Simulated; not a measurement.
The cell is the one relaxed in the Materials Project (mp-1254), not relaxed further here; entries there can be hypothetical.

An input for LuTe and the output that it gave: DFT, r2SCAN, all-electron PAW with datasets made for the crystal, scalar-relativistic.

Command: `dft run input.yaml --threads 1 --pin off --max-ram 2048MiB --backend cpu --events-out ev --progress --plain --runs-dir out` The run took 65 s on 1 thread of Arm Neoverse V1, with other jobs on the host.

```yaml
crystal:
  lattice:
    - [0.0, 3.0069086034, 3.0069086034]
    - [3.0069086034, 0.0, 3.0069086034]
    - [3.0069086034, 3.0069086034, 0.0]
  atoms:
    - { symbol: Lu, position: [0.0, 0.0, 0.0] }
    - { symbol: Te, position: [0.5, 0.5, 0.5] }
kpoints:
  mp_grid: { grid: [12, 12, 12] }
  band_path:
    path:
      - [0.0, 0.0, 0.0]
      - [0.5, 0.0, 0.5]
      - [0.625, 0.25, 0.625]
      - [0.375, 0.375, 0.75]
      - [0.0, 0.0, 0.0]
      - [0.5, 0.5, 0.5]
      - [0.5, 0.25, 0.75]
      - [0.5, 0.0, 0.5]
    npoints: 8
scf:
  occupations: { method: fermi_dirac, width: 0.08 }
hamiltonian:
  xc: r2scan
  pseudopotentials: { kind: all_electron, datasets: crystal }
output:
  forces: true
  stress: true
  eigenvalues: true
  efg: { contact_densities: true }
```

Output:

```
hamiltonian.pseudopotentials.datasets: crystal makes datasets for this crystal and solves the spheres of its atoms anew in each pass: cutoff 340.0 eV, the density's 2380.0 eV; for an error of 0.50 meV an atom under PBE, 1.0 meV for the cell; an energy difference from a run of another recipe may be off by several times the error for the cell, under r2SCAN by more, where some 0.1 meV an atom stays at smaller errors; Te in spheres of 1.376 Å, 16 of its electrons in bands; Lu in spheres of 1.376 Å, 25 of its electrons in bands
band count auto-derived: 27 (N_el = 41.0; filled up to band 21; 25 by the electrons, moments and atoms)
Te, Lu: output.efg is read without spin–orbit coupling, which moves field gradients at and beside such atoms by some per cent and up to a factor of two; PAW files take it under magnetization.noncollinear and magnetization.spin_orbit
Engine: dft
Pseudopotentials: kind: all_electron
Pseudopotential: Lu, paw, valence charge 25, recommended cutoff 340 eV (normal), Koelling and Harmon's equation, gaussian nucleus
Pseudopotential: Te, paw, valence charge 16, recommended cutoff 340 eV (normal), Koelling and Harmon's equation, gaussian nucleus
Functional definition: r2SCAN
  parameter k0 = 0.174
  parameter k1 = 0.065
  parameter a1 = 4.9479
  exchange = r2scan_x(k0 = k0, k1 = k1, a1 = a1)
  correlation = r2scan_c
Crystal: 2 atoms, lattice volume = 54.374 Å³
Basis set: ecut = 340 eV, 749 PW (Γ), exchange–correlation on 108×108×108 points (27 copies of the dense FFT grid, shifted against one another)
Bands: 27, of which v1, the nominal top of the filled ones, is band 21 counted from 1 (20 counted from 0)
Symmetry: 48 space group operations
Space group: Fm-3m (ITA 225), of the structure as read, at distance tolerance 3.8e-5 Å
k-points: 72 of 1728
Non-local potential: Lu, projectors of the file, l = 0: 2, l = 1: 2, l = 2: 1, l = 3: 2
Non-local potential: Te, projectors of the file, l = 0: 1, l = 1: 1, l = 2: 2
PAW form: soft (Blöchl's): semilocal exchange-correlation on the pseudo side does not see the compensation charge
PAW one-centre angular grid: Lu, 974 points (default); XC on its mesh's 1827 points in the sphere
PAW one-centre angular grid: Te, 590 points (default); XC on its mesh's 1857 points in the sphere
Initial density: superposition of atomic densities (neutral atoms: chi_scale 0, normalization atom)
Initial wavefunctions: pseudopotential atomic-orbital guess
Functional: x = r2scan, c = r2scan; τ floored in thin density (d = 2e-4 eV/Å³)
iter 1 solved again at ethr=8.13e-4 eV; its pass at ethr=1.00e-1 eV (dr2=3.33e-1 eV) is discarded
SCF iter   1: F=—  HF=-581197.366580 eV  |F-HF|=—  |Δ(HF+E_count)|=         —  Δρ=2.18e-2  dr2=3.03e-1  dr2_τ=9.18e-3  ethr=8.13e-4  ⟨swp⟩=4.3  Hψ=10047  notcnv=0
preconditioner: auto → Kerker (q_TF=auto, 2.603 Å⁻¹)  [metal: Δε(μ)=0.045 eV  Ē_g=9.722 eV  σ=0.080 eV  W_gap=0.14  n_scr=14 (ndim 8)  ℏωp=24.2 eV  f_vac=0.000  D(μ)=0.89/eV (n_scr^D=0)]
SCF iter   2: F=—  HF=-581197.439957 eV  |F-HF|=—  |Δ(HF+E_count)|=   7.34e-2  Δρ=1.61e-2  dr2=1.85e-1  dr2_τ=1.12e-4  ethr=7.38e-4  ⟨swp⟩=2.9  Hψ=4028  notcnv=0  defer=4
iter 3 solved again at ethr=4.42e-5 eV; its pass at ethr=4.50e-4 eV (dr2=1.81e-2 eV) is discarded
SCF iter   3: F=—  HF=-581197.483274 eV  |F-HF|=—  |Δ(HF+E_count)|=   4.33e-2  Δρ=7.26e-3  dr2=1.83e-2  dr2_τ=7.93e-4  ethr=4.42e-5  ⟨swp⟩=2.0  Hψ=9339  notcnv=0  defer=1
SCF iter   4: F=—  HF=-581197.437941 eV  |F-HF|=—  |Δ(HF+E_count)|=   4.53e-2  Δρ=4.20e-3  dr2=9.62e-3  dr2_τ=5.14e-5  ethr=4.42e-5  ⟨swp⟩=3.0  Hψ=4507  notcnv=0  defer=1
SCF iter   5: F=—  HF=-581197.442225 eV  |F-HF|=—  |Δ(HF+E_count)|=   4.28e-3  Δρ=2.32e-3  dr2=2.29e-3  dr2_τ=1.17e-5  ethr=2.35e-5  ⟨swp⟩=3.0  Hψ=3714  notcnv=0  defer=1
SCF iter   6: F=—  HF=-581197.447717 eV  |F-HF|=—  |Δ(HF+E_count)|=   5.49e-3  Δρ=7.07e-4  dr2=1.63e-4  dr2_τ=1.83e-5  ethr=5.58e-6  ⟨swp⟩=3.0  Hψ=4053  notcnv=0  defer=1
SCF iter   7: F=—  HF=-581197.447766 eV  |F-HF|=—  |Δ(HF+E_count)|=   4.90e-5  Δρ=1.85e-4  dr2=1.35e-5  dr2_τ=3.32e-7  ethr=3.97e-7  ⟨swp⟩=3.0  Hψ=4585  notcnv=0  defer=1
SCF iter   8: F=—  HF=-581197.447769 eV  |F-HF|=—  |Δ(HF+E_count)|=   3.44e-6  Δρ=1.11e-4  dr2=6.68e-6  dr2_τ=4.02e-8  ethr=3.29e-8  ⟨swp⟩=3.8  Hψ=4170  notcnv=0
SCF iter   9: F=—  HF=-581197.447767 eV  |F-HF|=—  |Δ(HF+E_count)|=   2.47e-6  Δρ=4.21e-5  dr2=1.05e-6  dr2_τ=9.45e-9  ethr=1.63e-8  ⟨swp⟩=3.0  Hψ=4415  notcnv=0
SCF iter  10: F=—  HF=-581197.447766 eV  |F-HF|=—  |Δ(HF+E_count)|=   4.36e-7  Δρ=1.81e-5  dr2=1.60e-7  dr2_τ=2.74e-9  ethr=2.56e-9  ⟨swp⟩=3.3  Hψ=4119  notcnv=0
SCF iter  11: F=—  HF=-581197.447766 eV  |F-HF|=—  |Δ(HF+E_count)|=   9.02e-8  Δρ=3.99e-6  dr2=7.44e-9  dr2_τ=8.08e-10  ethr=3.91e-10  ⟨swp⟩=3.0  Hψ=4257  notcnv=0
SCF iter  12: F=-581197.447766 eV  HF=-581197.447766 eV  |F-HF|=1.16e-10  |Δ(HF+E_count)|=   3.61e-9  Δρ=1.14e-6  dr2=7.25e-10  dr2_τ=3.29e-11  ethr=1.82e-11  ⟨swp⟩=3.7  Hψ=4411  notcnv=0
SCF 1 converged in 12 iterations: F = -581197.447766 eV  dr2 = 7.25e-10
  Residual-converged pass: ⟨swp⟩=2.9  Hψ=2663  notcnv=0  max |occ|·‖R‖ = 5.2e-6 eV (tolerance 5.3e-6 eV)  dr2=7.39e-10  dr2_τ=3.71e-11  dr2_onsite=1.19e-8  max |Δocc| = 1.0e-9
  greatest PAW one-centre occupation: 1.003 electrons in one spin orbital (limit 2), on the Te atom at site 1 (counted from 0), in its partial waves of l = 2
NSCF: frozen V_eff on 57 k-points
SCF converged after 12 iterations
Free energy (F): -581197.447766 eV
Harris-Foulkes:  -581197.447766 eV  (|F-HF|=1.16e-10)
Internal energy: -581197.427603 eV  (E = F + TS)
E sigma→0 (E₀):  -581197.437685 eV
Entropy (-TS):   -0.020163 eV (-10.082 meV/atom)
Past the cutoff: the bands carry plane waves up to 2.50 times it, of which those up to 1.5 times it add -0.001243 eV an atom, each by itself; the spheres take 0.000572 eV an atom off the energy for waves past 2.50 times it
Past the cutoffs: a stress includes 0.0016 GPa for waves and charges beyond them, in addition to the slope of what the spheres take
In the spheres:  the bands' charges fall short by 3.6e-7 e at most (sound up to 1e-3)
Fermi energy:    16.793286 eV
--- Per-component energies (eV) ---
  The terms above E_closure are by the made datasets' own strengths, without shells solved beside the bands.
--- Forces (eV/Å), atoms counted from 1 ---
  atom   1  Lu    -0.00000000     0.00000000     0.00000000
  atom   2  Te     0.00000000    -0.00000000    -0.00000000
  max |Σ_I F_I| component: 2.55e-29 eV/Å
--- Stress (GPa, compression-positive) ---
        0.222820       0.000000       0.000000
        0.000000       0.222820       0.000000
        0.000000      -0.000000       0.222820
  P = ⅓ Tr σ = 0.2228 GPa (2.228 kbar)
--- PAW observables at the nuclei: V_zz in 10²¹ V/m², potentials from the cell's mean, atoms counted from 1 ---
  atom   1  Lu V_zz =    -0.000000   η = 0.0000   by run symmetry: forbidden
            electrostatic potential = -13869.469912 V   contact ρ = 6948083.061093 e/Å³
  atom   2  Te V_zz =    +0.000000   η = 0.0000   by run symmetry: forbidden
            electrostatic potential = -8652.394702 V   contact ρ = 1466035.957825 e/Å³
--- Band table (eV; the first three rows and the last of 72) ---
  k-point 0: bands = ["-42.7562", "-22.4636", "-22.4636", "-22.4296", "-22.4296", "-22.4296", "-12.8029", "-12.8029", "-12.8029", "2.2422", "9.9888", "9.9888", "9.9888", "10.0584", "10.0775", "10.0775", "10.0775", "14.1366", "14.1366", "14.1366", "16.5101", "16.5101", "16.5101", "17.2040", "17.2040", "18.1486"]
  k-point 1: bands = ["-42.7561", "-22.4638", "-22.4638", "-22.4296", "-22.4295", "-22.4295", "-12.8082", "-12.8028", "-12.8028", "2.3128", "9.9856", "9.9922", "9.9922", "10.0592", "10.0760", "10.0760", "10.0776", "13.5453", "13.8707", "13.8707", "16.6479", "16.6479", "16.6619", "17.5529", "17.5529", "18.6483"]
  k-point 2: bands = ["-42.7558", "-22.4641", "-22.4641", "-22.4295", "-22.4292", "-22.4292", "-12.8225", "-12.8025", "-12.8025", "2.5153", "9.9748", "10.0021", "10.0021", "10.0617", "10.0721", "10.0721", "10.0778", "12.4226", "13.3342", "13.3342", "16.8121", "16.9601", "16.9601", "18.4249", "18.4249", "19.8036"]
  k-point 71: bands = ["-42.7542", "-22.4641", "-22.4629", "-22.4285", "-22.4285", "-22.4265", "-12.8463", "-12.8463", "-12.8259", "3.5571", "10.0137", "10.0310", "10.0310", "10.0593", "10.0593", "10.0688", "10.0785", "11.2398", "11.2398", "11.3433", "17.7085", "17.7085", "17.7203", "19.8093", "19.8832", "22.8814"]
```
